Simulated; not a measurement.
# How the vibrations of TaF₃ change with volume

These are results of DFT PBEsol, scalar-relativistic, plane waves, PAW, not measurements. Plane waves to 420 eV; Γ-centred k mesh 10×10×10; Fermi-Dirac smearing of 0.15 eV. No spin polarisation. Phonons by linear response, acoustic sum rule imposed.

The cell, relaxed at this level:
```cif
data_structure
_symmetry_space_group_name_H-M 'Pm-3m'
_symmetry_Int_Tables_number 221
_cell_length_a 4.0807
_cell_length_b 4.0807
_cell_length_c 4.0807
_cell_angle_alpha 90.000
_cell_angle_beta 90.000
_cell_angle_gamma 90.000
_cell_volume 67.95
loop_
_atom_site_label
_atom_site_type_symbol
_atom_site_symmetry_multiplicity
_atom_site_Wyckoff_symbol
_atom_site_fract_x
_atom_site_fract_y
_atom_site_fract_z
_atom_site_occupancy
Ta1 Ta 1 a 0.00000 0.00000 0.00000 1
F1 F 3 d 0.50000 0.00000 0.00000 1
```

In a metal, frequencies depend on the k mesh and the smearing, soft modes most. Spin–orbit coupling is left out, which matters for heavy elements. A semilocal functional can close a gap that the real compound has.

Cells at 0.98 and 1.02 times the equilibrium volume were relaxed in shape and atoms as far as symmetry leaves them free; γ = −d ln ν / d ln V, modes matched by rank.

Question: Give the optical frequencies at Γ (cm⁻¹) at the three volumes and the mode Grüneisen parameters.

Answer:
```json
{"0.98 V": "223", "V": "224", "1.02 V": "225", "γ": "-0.23", "degeneracy": "3"}
{"0.98 V": "255", "V": "256", "1.02 V": "257", "γ": "-0.20", "degeneracy": "3"}
{"0.98 V": "570", "V": "541", "1.02 V": "512", "γ": "2.66", "degeneracy": "3"}
```

Question: What pressures hold the two strained cells, and what bulk modulus follows?

Answer: 2.40 GPa at 0.98 V and -2.14 GPa at 1.02 V, so B = −dP/d ln V ≈ 114 GPa.

Wall-clock times, where recorded: PBEsol single point (2 runs, 4 atoms), 3.9 to 4.1 s each; PBEsol cell relaxation (4 atoms), 32 s; PBEsol phonon run (3 runs), 1.7 to 2.2 min each. They ran on one thread of Arm Neoverse V1 or Arm Neoverse V2. Launch command: `dft run input.yaml --threads 1 --pin off --max-ram 3072MiB --backend cpu --events-out ev --progress --plain --runs-dir out`. The times give a sense of scale, and aren't a controlled comparison. The hosts were shared, and the program was a development build.
